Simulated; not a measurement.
# NaHoSe2 (R-3m): single point with PBE

Aim: the single point of NaHoSe2 with PBE.

Everything below comes from runs of the program. Logs are shortened: lines on timing, memory, paths and dates and some standing lists are left out, and cuts for length are marked.

**1. Starting point**

The structure is trigonal, space group R-3m (No. 166). Conventional cell: a = 4.099 Å, b = 4.099 Å, c = 20.778 Å, α = 90.00°, β = 90.00°, γ = 120.00°. Ho (site symmetry -3m) is surrounded by 6 Se at 2.85 Å. Se (site symmetry 3m) is surrounded by 3 Ho at 2.85 Å and 3 Na at 3.02 Å. Na (site symmetry -3m) is surrounded by 6 Se at 3.02 Å.

The cell comes from a database or a generator and needn't be the stable form of this composition.

**2. Single point, PBE, collinear spin, ferromagnetic start**

Contents of input.yaml:

```yaml
crystal:
  lattice:
    - [2.0493801723, 1.1832101941, 6.92603585]
    - [-2.0493801723, 1.1832101941, 6.92603585]
    - [0.0, -2.3664203883, 6.92603585]
  atoms:
    - { symbol: Ho, position: [0.0, 0.0, 0.0], spin: 5.5 }
    - { symbol: Se, position: [0.25662287, 0.25662287, 0.25662287] }
    - { symbol: Se, position: [0.74337713, 0.74337713, 0.74337713] }
    - { symbol: Na, position: [0.5, 0.5, 0.5] }
hamiltonian:
  xc: pbe
  pseudopotentials: { kind: paw }
magnetization:
  spin_polarized: true
kpoints:
  mp_grid: { grid: [8, 8, 8] }
scf:
  occupations: { method: fermi_dirac, width: 0.05 }
output:
  forces: true
  stress: true
  eigenvalues: true
```

Potentials or basis: built-in PAW.

Run with:

```sh
$ dft run input.yaml --threads 2 --pin off --max-ram 5120MiB --backend cpu --events-out ev --progress --plain --runs-dir out
```

What it wrote:

```text
Warning: where an SCF of this run starts from atoms to list the orders of its open shells, Ho (site 0, from 0) starts with 3.52 μB on its 4f shell and 0.52 μB on its 5d shell, in the place of the 5.50 μB that the deck gives it: its open shells can hold no more by Hund's first rule. To start from spheres of the given moment, type scf.initial_density.shell_occupations: []
Warning: RAYON_NUM_THREADS=2 ignored (pool sized by the plan → 2); use --threads N
basis.fft_grid_basis auto: the FFT boxes are laid along the combinations [[1, 0, -1], [0, 1, -1], [0, 0, 1]] of the cell's own vectors, 4.099, 4.099 and 7.319 Å long. The dense box has 30×30×50 points. Along the cell's own vectors, as sized, it would have 50×50×50, 2.78 times as many. Of the 12 symmetry operations that the crystal satisfies within crystal.symmetry.tolerance (time reversal apart; of a slab, those that keep its plane) the dense box along the cell's own vectors carries 12, and the one as laid loses 8 of those. basis.fft_grid_basis: typed keeps the cell's own vectors: state it where this run's energies or levels are differenced outside the engine with another run's, or held beside a run that keeps those vectors.
Engine: dft, x86_64-unknown-linux-gnu
Pseudopotentials: kind: paw
Pseudopotential: Ho, paw, valence charge 21, recommended cutoff 420 eV (normal), Ho.paw
Pseudopotential: Se, paw, valence charge 16, recommended cutoff 420 eV (normal), Se.paw
Pseudopotential: Na, paw, valence charge 9, recommended cutoff 420 eV (normal), Na.paw
Functional definition: PBE
  parameter kappa = 0.804
  parameter beta = 0.06672455060314922
  exchange = pbe_x(kappa = kappa, mu = beta*pi^2/3)
  correlation = pbe_c(beta = beta)
Crystal: 4 atoms, lattice volume = 100.767 Å³
Basis set: ecut = 420 eV, 1955 PW (Γ), FFT grids on a1−a3, a2−a3, a3, exchange–correlation on 60×60×100 points (8 copies of the dense FFT grid, shifted against one another)
Bands: 41, of which v1, the nominal top of the filled ones, is band 31 counted from 1 (30 counted from 0)
Symmetry: 12 space group operations
Space group: R-3m (ITA 166), of the structure as read, at distance tolerance 4.7e-5 Å
Magnetic group: BNS 166.97 (UNI 1327), of the structure as read, at distance tolerance 4.7e-5 Å
k-points: 65 of 512
Non-local potential: Ho, projectors of the file, l = 0: 3, l = 1: 2, l = 2: 2, l = 3: 3
Non-local potential: Se, projectors of the file, l = 0: 2, l = 1: 2, l = 2: 3, l = 3: 1
Non-local potential: Na, projectors of the file, l = 0: 3, l = 1: 2, l = 2: 1
PAW form: soft (Blöchl's): semilocal exchange-correlation on the pseudo side does not see the compensation charge
PAW one-centre angular grid: Ho, 590 points (default); XC on 64 Gauss nodes
PAW one-centre angular grid: Se, 590 points (default); XC on 64 Gauss nodes
PAW one-centre angular grid: Na, 110 points (default); XC on 64 Gauss nodes
Initial density: superposition of atomic densities (chi_scale 0.1, normalization cell, long waves kept (reshape's long-wave potential 0.03 eV rms))
Starting moments: Σ|m| = 5.5 μB on 1 of 4 sites
Initial wavefunctions: pseudopotential atomic-orbital guess
Functional: x = pbe(κ = 0.804, μ = 0.2195149727645171), c = pbe(β = 0.06672455060314922)
SCF iter   1: F=—  HF=-23765.544875 eV  |F-HF|=—  |Δ(HF+E_count)|=         —  Δρ=5.48e-2 (↑4.21e-2 ↓5.48e-2)  dr2=1.76e1  dr2_m=6.76e-2  M=3.545 μB ∫|m|=3.547 μB  β_m=0.30  ethr=3.10e-3  ⟨swp⟩=6.2  Hψ=22800  notcnv=0  defer=4
Mixer restart at iter 1: flushing history
preconditioner: auto → Kerker (q_TF=auto, 2.516 Å⁻¹)  [metal: Δε(μ)=0.002 eV  Ē_g=9.104 eV  σ=0.050 eV  W_gap=0.01  n_scr=28 (ndim 8)  ℏωp=18.9 eV  f_vac=0.007  D(μ)=3.74/eV (n_scr^D=28)]
spin=Collinear: Kerker preconditioning applied to the charge; magnetization (m = ρ↑ − ρ↓) channel mixes plain (no charge-response kernel on spin).
SCF iter   2: F=—  HF=-23752.780702 eV  |F-HF|=—  |Δ(HF+E_count)|=    1.28e1  Δρ=2.72e-2 (↑2.39e-2 ↓2.72e-2)  dr2=5.95e0  dr2_m=1.07e-2  M=3.694 μB ∫|m|=3.699 μB  β_m=0.41  ethr=3.10e-3  ⟨swp⟩=3.3  Hψ=11608  notcnv=0  defer=292
SCF iter   3: F=—  HF=-23749.897002 eV  |F-HF|=—  |Δ(HF+E_count)|=    2.88e0  Δρ=1.48e-2 (↑1.40e-2 ↓1.48e-2)  dr2=1.95e0  dr2_m=4.84e-3  M=3.749 μB ∫|m|=3.757 μB  β_m=0.43  ethr=3.10e-3  ⟨swp⟩=3.0  Hψ=9358  notcnv=0  defer=271
SCF iter   4: F=—  HF=-23749.869088 eV  |F-HF|=—  |Δ(HF+E_count)|=   2.79e-2  Δρ=1.02e-2 (↑5.66e-3 ↓1.02e-2)  dr2=1.91e-1  dr2_m=2.03e-2  M=3.891 μB ∫|m|=3.903 μB  β_m=0.71  ethr=3.10e-3  ⟨swp⟩=3.4  Hψ=10956  notcnv=0  defer=271
SCF iter   5: F=—  HF=-23749.860438 eV  |F-HF|=—  |Δ(HF+E_count)|=         —  Δρ=9.46e-3 (↑1.99e-3 ↓9.46e-3)  dr2=8.97e-2  dr2_m=1.71e-2  M=3.922 μB ∫|m|=3.932 μB  β_m=0.71  ethr=3.09e-4  ⟨swp⟩=2.8  Hψ=10912  notcnv=0  defer=268
Mixer restart at iter 5: flushing history
[... 24 lines left out ...]
Initial density: read from a saved state, or passed on in memory by an earlier SCF of this step, an earlier step, the calling program or the single point that the run made first
Starting moments: Σ|m| = 5.5 μB on 1 of 4 sites; this step starts from the density that it was given
Initial wavefunctions: those read from a saved state, or passed on in memory by an earlier step or the calling program
iter 1 solved again at ethr=5.02e-12 eV; its pass at ethr=1.61e-6 eV (dr2=3.11e-9 eV) is discarded
SCF iter   1: F=—  HF=-23750.389388 eV  |F-HF|=—  |Δ(HF+E_count)|=         —  Δρ=9.08e-7 (↑5.31e-7 ↓9.08e-7)  dr2=3.11e-9  dr2_m=8.02e-11  M=3.985 μB ∫|m|=3.998 μB  ethr=5.02e-12  ⟨swp⟩=1.0  Hψ=33123  notcnv=0
preconditioner: auto → Resta (q_TF=auto, 2.516 Å⁻¹)  ε∞=3.6  [insulator: Δε(μ)=0.247 eV  Ē_g=14.067 eV  σ=0.050 eV  W_gap=0.56  n_scr=28 (ndim 8)  ℏωp=22.8 eV  f_vac=0.076  D(μ)=0.27/eV (n_scr^D=0)  ε∞_Penn≈3.6]
spin=Collinear: Resta preconditioning applied to the charge; magnetization (m = ρ↑ − ρ↓) channel mixes plain (no charge-response kernel on spin).
SCF iter   2: F=—  HF=-23750.389450 eV  |F-HF|=—  |Δ(HF+E_count)|=   6.27e-5  Δρ=4.09e-5 (↑3.07e-5 ↓4.09e-5)  dr2=7.81e-6  dr2_m=5.19e-7  M=3.985 μB ∫|m|=3.998 μB  ethr=1.61e-6  ⟨swp⟩=1.7  Hψ=25090  notcnv=0
SCF iter   3: F=—  HF=-23750.389479 eV  |F-HF|=—  |Δ(HF+E_count)|=   2.88e-5  Δρ=6.83e-5 (↑1.09e-5 ↓6.83e-5)  dr2=5.62e-6  dr2_m=8.38e-7  M=3.985 μB ∫|m|=3.998 μB  ethr=2.14e-8  ⟨swp⟩=2.0  Hψ=21275  notcnv=0
SCF iter   4: F=—  HF=-23750.389554 eV  |F-HF|=—  |Δ(HF+E_count)|=   7.50e-5  Δρ=7.22e-6 (↑6.97e-6 ↓7.22e-6)  dr2=1.21e-7  dr2_m=1.43e-8  M=3.984 μB ∫|m|=3.998 μB  ethr=1.79e-8  ⟨swp⟩=2.0  Hψ=21600  notcnv=0
SCF iter   5: F=-23750.389554 eV  HF=-23750.389554 eV  |F-HF|=2.60e-9  |Δ(HF+E_count)|=   1.64e-7  Δρ=7.08e-7 (↑6.95e-7 ↓7.08e-7)  dr2=3.41e-9  dr2_m=5.11e-11  M=3.984 μB ∫|m|=3.998 μB  ethr=1.61e-10  ⟨swp⟩=2.0  Hψ=19537  notcnv=0
SCF iter   6: F=-23750.389554 eV  HF=-23750.389554 eV  |F-HF|=2.58e-9  |Δ(HF+E_count)|=  1.46e-11  Δρ=7.15e-7 (↑7.00e-7 ↓7.15e-7)  dr2=3.42e-9  dr2_m=5.37e-11  M=3.984 μB ∫|m|=3.998 μB  ethr=5.51e-12  ⟨swp⟩=1.5  Hψ=25515  notcnv=0
SCF 2 converged in 6 iterations: F = -23750.389554 eV  dr2 = 3.42e-9
an SCF along what the orbitals of the run's state read of its open shells (or to have them read: on a GPU, or by another smearing), with 6 of the crystal's symmetry operations given up (90 k-points in place of 65), reached no lower state that the run goes on to. This is no proof of a minimum
SCF converged after 21 iterations
Magnetization: 3.9847 μB (32.9923 up, 29.0077 down)
Absolute magnetization: 3.9861 μB (∫|ρ↑−ρ↓|, with the PAW one-centre terms)
Spin contamination: 0.0082 ħ² per cell (⟨S²⟩ above its minimum at these occupations)
Per-site moments (μB) at R_I (Å): [(3.7833492892901717, 1.1769238101636634), (0.05463835010373002, 1.1769238101636634), (0.05463835010372967, 1.1769238101636634), (0.0029891823873553157, 1.243915194622099)]
Free energy (F): -23750.389388 eV
Harris-Foulkes:  -23750.389388 eV  (|F-HF|=8.73e-10)
Internal energy: -23750.385945 eV  (E = F + TS)
E sigma→0 (E₀):  -23750.387666 eV
Entropy (-TS):   -0.003443 eV (-0.861 meV/atom)
Fermi energy:    7.799005 eV
--- Per-component energies (eV) ---
  E_band       = -1001.684015
  E_kinetic    = 734.379344
  E_local      = -10594.646607  (includes V_loc(G=0)·N_el)
  E_nonlocal   = -461.914964
  E_hartree    = 4797.774113
  E_xc         = -446.519916
  E_vxc        = -475.576074  (∫ρ·V_xc dr)
  E_paw        = -11081.210457  (= ΣΔE_a)
  E_vpaw       = 200.531469  (= ΣTr[D̂ρ^β])
  E_aug_tail   = -0.001156  (compensation charges beyond the density's cutoff)
  E_ewald      = -6698.246301
  E_smearing   = -0.003443  (= −TS)
  E_closure    = -0.000000  (closes the sum)
  Σ components = -23750.389388   (vs F -23750.389388, Δ=0.00e0)
--- Forces (eV/Å), atoms counted from 1 ---
  atom   1  Ho     0.00000000    -0.00000000     0.00000000
  atom   2  Se     0.00000000     0.00000000    -0.07353621
  atom   3  Se     0.00000000    -0.00000000     0.07353621
  atom   4  Na     0.00000000     0.00000000     0.00000000
  max |Σ_I F_I| component: 2.89e-19 eV/Å
--- Stress (GPa, compression-positive) ---
        1.656681       0.000000       0.000000
        0.000000       1.656681       0.000000
        0.000000       0.000000       1.221037
  P = ⅓ Tr σ = 1.5115 GPa (15.115 kbar)
--- Band table (eV; the first three rows and the last of 130) ---
  k-point 0 ↑: bands = ["-43.2876", "-40.2831", "-38.3760", "-38.3760", "-38.3759", "-38.3759", "-38.3707", "-38.3707", "-38.3704", "-38.3704", "-38.3702", "-38.3702", "-15.2212", "-15.2049", "-15.2049", "-15.1588", "-15.0565", "-15.0565", "-4.4253", "-3.6093", "4.1031", "4.1363", "4.1363", "4.1709", "4.2453", "5.1428", "5.1428", "5.1808", "6.1245", "6.1245", "7.5854", "7.7847", "7.7847", "10.9017", "11.0928", "11.0928", "11.3308", "12.5721", "13.3744", "13.3744", "16.1041"]
  k-point 1 ↑: bands = ["-43.2876", "-40.2826", "-38.3760", "-38.3759", "-38.3759", "-38.3758", "-38.3707", "-38.3706", "-38.3703", "-38.3703", "-38.3702", "-38.3702", "-15.2177", "-15.2068", "-15.2053", "-15.1558", "-15.0804", "-15.0614", "-4.3223", "-3.6212", "4.1323", "4.1415", "4.1747", "4.2475", "4.2806", "5.1410", "5.1468", "5.1657", "5.8643", "6.1675", "7.0001", "7.5702", "7.5954", "10.9186", "11.3246", "11.4281", "11.8614", "12.5219", "13.3344", "13.9599", "15.6502"]
  k-point 2 ↑: bands = ["-43.2875", "-40.2813", "-38.3760", "-38.3760", "-38.3759", "-38.3754", "-38.3707", "-38.3706", "-38.3703", "-38.3703", "-38.3702", "-38.3701", "-15.2115", "-15.2103", "-15.2063", "-15.1489", "-15.1357", "-15.0731", "-4.0709", "-3.6395", "4.1264", "4.1552", "4.1953", "4.2536", "4.6717", "5.1326", "5.1427", "5.1736", "5.5045", "5.7966", "6.2190", "7.2118", "7.2612", "10.5728", "11.7471", "12.0871", "12.6128", "13.4258", "13.5761", "14.0626", "15.6524"]
  k-point 64 ↓: bands = ["-43.2869", "-38.6410", "-38.3682", "-38.3682", "-38.3682", "-38.3682", "-38.3626", "-38.3626", "-38.3626", "-38.3626", "-38.3624", "-38.3624", "-15.2059", "-15.2041", "-15.2041", "-14.0220", "-13.8826", "-13.8826", "-4.2187", "-3.6894", "5.0469", "5.8375", "6.3002", "6.3002", "6.9685", "6.9685", "7.0282", "7.1729", "7.1729", "8.2305", "8.5037", "8.5716", "8.5716", "11.2391", "11.4519", "11.4519", "12.8733", "13.5318", "13.7905", "13.7905", "14.2981"]
```

It took 2.6 min on 2 threads of Intel Xeon at 2.70GHz, shared host; peak memory 1.8 GiB.

Results:

| Quantity | Value |
| --- | --- |
| Free energy | -23750.3894 eV |
| Pressure | 1.5 GPa |
| Band gap on the k mesh | 0.25 eV, indirect (least direct gap 0.57 eV) |
| Net moment | 3.98 μB per cell |
| Absolute moment | 3.99 μB per cell |
| Site moments | Ho +3.78; Se +0.05; Na +0.00 μB |

Caveat: the magnetic or orbital state may not be the lowest; spin-orbit coupling is left out, which moves the levels of the heavy elements; without U or exact exchange the f levels are misplaced, which can close gaps and shift moments and volumes. A k mesh can miss the band edges.
